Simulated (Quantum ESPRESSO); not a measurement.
# BaO: zone-centre phonons and dielectric response under several settings

```
Ba O
1.0
     0.00000    2.75000    2.75000
     2.75000    0.00000    2.75000
     2.75000    2.75000    0.00000
Ba O
1 1
Direct
  0.00000 0.00000 0.00000
  0.50000 0.50000 0.50000
```

All runs used Quantum ESPRESSO 7.5; k mesh 4 × 4 × 4, shifted; given cell, atoms relaxed; no spin polarisation; occupations smeared at first, fixed for the response.

```tsv
level	potentials	cutoff (eV)	pressure (GPa)	lowest optical mode without the field (cm⁻¹)	highest mode with the field (cm⁻¹)	ε∞ (mean)	ε0 (mean)	Born charge of atom 1 (e)	sum of the Born charges (e)
RPBE	PseudoDojo 0.5 SR PBE stringent	1252	5.1	106	407	4.08	60.6	2.77	0.02
PBEsol	GBRV 1.5 PBEsol	612	?	?	?	?	?	?	?
```

Task: What stands in the row left open?

Result: Pressure 0.5 GPa; lowest optical mode without the field 102 cm⁻¹; highest mode with the field 400 cm⁻¹; ε∞ 4.25; ε0 64.9; Born charge of atom 1 2.79 e; sum of the Born charges 0.03 e.

Caveats: the potentials were made for another functional, which shifts forces and pressure (some runs); the cell is more than 3 GPa from zero pressure, which shifts response properties (some runs).

For the row left open. Caveat: the k mesh is coarse.

Wall time of the runs: PBEsol phonon run, 2.3 min; RPBE phonon run, 4.1 min. They ran on one thread of AMD EPYC 9R14 (Zen 4). Each time covers all that its run computed. The hosts were shared with other jobs.
